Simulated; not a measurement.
# Which state of CuCl comes out lowest in this cell?

The cell (4 atoms) is CuCl as a measured crystal structure (space group F-43m, primitive cell doubled). Source: COD entry 9008842; it may be a high-temperature, high-pressure or metastable form.

```xyz
4
Lattice="0.0000 2.7029 2.7029 2.7029 0.0000 2.7029 5.4057 5.4057 0.0000" Properties=species:S:1:pos:R:3 pbc="T T T"
Cu    0.0000    0.0000    0.0000
Cu    2.7029    2.7029    0.0000
Cl    4.0543    4.0543    4.0543
Cl    6.7571    6.7571    4.0543
```

Atoms are numbered from 1 in the order listed.

The calculation used a development build ahead of 0.2.0, DFT, PBE+U, PAW, plane waves, scalar-relativistic.

```yaml
hubbard_term_dudarev_form: U − J = 2.6 eV on Cu d, on Löwdin-orthonormalised all-electron atomic orbitals
plane_wave_cutoff: 420 eV
k_point_mesh: 7×7×4 (Γ-centred)
occupations: Fermi–Dirac smearing, 0.05 eV
valence_electrons: 52
```

The mesh has less symmetry than the lattice, which lowers the symmetry of the run.

Only collinear orders within this cell were tried; the true ground state may need a larger cell.

In a plain SCF nothing is tried after convergence.

Task: Which state comes out lowest among 15 converged runs with various starts and settings? Give the order, the site moments and the gap.

Result: Non-magnetic, a gap of 1.30 eV on the k-mesh.

Machine: 2 threads of Arm Neoverse V2, on a shared host.

Task: Estimate the wall time and peak memory of the run “a moment on one site alone, plain SCF [Cu2 1.00 μB]” on this machine.

Result: 22 s, 0.53 GiB (16 iterations, 60 k-points after symmetry).
